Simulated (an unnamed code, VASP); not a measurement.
MgSe in VASP and in the unnamed code

File INCAR:

```
  PREC = Accurate
  ENCUT = 520
  EDIFF = 1E-7
  ISMEAR = -1
  SIGMA = 0.05
  LREAL = F
  LASPH = T
  NELM = 60
  ALGO = Normal
  ISIF = 2
  LWAVE = F
  LCHARG = F
  GGA = PE
  NBANDS = 16
```

Contents of KPOINTS:

```
regular mesh
0
Gamma
  7 7 4
```

Contents of POSCAR:

```
MgSe
1.0
    4.1644133651      0.0000000000      0.0000000000
   -2.0822066826      3.6064877661      0.0000000000
    0.0000000000      0.0000000000      6.7245887279
Se Mg
2 2
Direct
    0.3333333333      0.6666666667      0.3766877600
    0.6666666667      0.3333333333      0.8766877600
    0.3333333333      0.6666666667      0.9983122400
    0.6666666667      0.3333333333      0.4983122400
```

Contents of input.yaml:

```yaml
crystal:
  lattice:
    - [4.1644133651, 0.0, 0.0]
    - [-2.0822066826, 3.6064877661, 0.0]
    - [0.0, 0.0, 6.7245887279]
  atoms:
    - { symbol: Se, position: [0.3333333333, 0.6666666667, 0.37668776] }
    - { symbol: Se, position: [0.6666666667, 0.3333333333, 0.87668776] }
    - { symbol: Mg, position: [0.3333333333, 0.6666666667, 0.99831224] }
    - { symbol: Mg, position: [0.6666666667, 0.3333333333, 0.49831224] }
hamiltonian:
  xc: pbe
  pseudopotentials: { kind: paw }
kpoints:
  mp_grid: { grid: [7, 7, 4] }
scf:
  occupations: { method: fermi_dirac, width: 0.05 }
output:
  forces: true
  stress: true
  eigenvalues: true
```

Change from the starting cell: volume scaled by 0.96.

Alike in both runs: task single point; functional PBE; k mesh 7 × 7 × 4; occupations fermi-dirac, width 0.05 eV; no spin polarisation.

|  | VASP | unnamed code |
| --- | --- | --- |
| version | VASP 6.6.1 | unnamed code |
| potentials or method | VASP PAW PBE potentials, release 64 (Se, Mg) | unnamed-code PAW |
| plane-wave cutoff (eV) | 520 | 420 |
| valence electrons in the cell | 16 | 52 |

|  | VASP | unnamed code | unnamed code less VASP |
| --- | --- | --- | --- |
| gap on the k mesh at the Fermi level (eV) | 2.84 | 2.85 | +0.006 |
| least direct gap on the mesh (eV) | 2.84 | 2.85 | +0.006 |
| pressure (GPa) | 3.3 | 3.3 | +0.03 |
| rms of the force components (eV/Å) | 0.009 | 0.009 | +0.0003 |

Atom by atom the forces differ by 0.000 eV/Å (rms over components). The two sets of potentials don't hold the same shells in valence.

Caveats: odd divisions of the mesh miss points on the zone boundary, where band edges often lie, so the gap on the mesh can be too wide (unnamed code).

Time and hardware:

- unnamed code: 2.8 s of wall time on 2 threads of an Arm Neoverse V2, started by `dft run input.yaml --threads 2 --pin off --max-ram 5120MiB --backend cpu --events-out ev --progress --plain --runs-dir out`.

Each time is that of a single run on a host shared with other jobs, which can slow it. A time includes anything else that the run computed. The unnamed code was a development build. These times show the scale of the cost.
